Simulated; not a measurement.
MnAlGe: experiment and calculation

**Measured values to compare with.**

From a printed reference work, monograph, for a bulk crystal of MnAlGe: lattice constant a 3.914 Å; lattice constant c 5.933 Å.

How close the calculation comes is told below.

All numbers below come from an electronic-structure code, DFT PBEsol, scalar-relativistic, plane waves, PAW.

Plane waves to 420 eV, a k mesh through Γ of 10×10×6 on the computed 6-atom cell and Gaussian smearing (0.10 eV); collinear spin from starting moments 1.92 1.92 0 0 0 0 μB.

Relaxed structure, symmetry kept:

```cif
data_structure
_symmetry_space_group_name_H-M 'P4/nmm:1'
_symmetry_Int_Tables_number 129
_cell_length_a 3.8482
_cell_length_b 3.8482
_cell_length_c 5.8262
_cell_angle_alpha 90.000
_cell_angle_beta 90.000
_cell_angle_gamma 90.000
_cell_volume 86.28
loop_
_atom_site_label
_atom_site_type_symbol
_atom_site_symmetry_multiplicity
_atom_site_Wyckoff_symbol
_atom_site_fract_x
_atom_site_fract_y
_atom_site_fract_z
_atom_site_occupancy
Mn1 Mn 2 a 0.00000 0.00000 0.00000 1
Al1 Al 2 c 0.50000 0.00000 0.70623 1
Ge1 Ge 2 c 0.50000 0.00000 0.27374 1
```

```json
{"Space group": "P4/nmm (No. 129)", "Volume per atom": "14.38 Å³", "Formation energy from the elements' standard states (uncorrected)": "-0.203 eV/atom", "Kohn–Sham band gap": "none (metal)", "Density of states at the Fermi level": "3.92 states/eV per cell", "Löwdin character within 0.5 eV of the Fermi level": "Mn 3d 75 %, Al 3p 9 %, Ge 4p 8 %", "Bulk modulus": "135 GPa", "Its pressure derivative": "5.0", "Bader charges (e)": "Mn (2 in the cell) -0.31, Al (2 in the cell) 1.51, Ge (2 in the cell) -1.21", "Total moment": "3.53 μB per cell", "Site moments (μB; atoms counted from 1 over the whole cell)": "Mn (atom 1) 1.74, Mn (atom 2) 1.74, Ge (atom 5) -0.04, Ge (atom 6) -0.04"}
```

Only this magnetic start was tried.

Against the measured lattice constant a of MnAlGe, 3.914 Å (a printed reference work, monograph), the calculated 3.848 Å is off by -1.7 %. A measured lattice constant c of MnAlGe is 5.933 Å (a printed reference work, monograph); the calculated 5.826 Å misses it by -1.8 %. The calculation is for 0 K without zero-point motion.

Timing: 12 of the runs behind this took 0.42 s to 5.7 min of wall time each (median 5 min), on 1 to 8 threads of Arm Neoverse N1 (where recorded). Among them: PBEsol fixed-volume relaxation (7 runs), 3.2 to 5.7 min each on one thread; PBEsol cell relaxation, 5.3 min on one thread. Launch command of the longest: `dft run input.yaml --threads 1 --pin off --max-ram 2560MiB --backend cpu --events-out ev --progress --plain --runs-dir out`. The times give a sense of scale, and aren't a controlled comparison. Some hosts were shared, and the program was a development build.
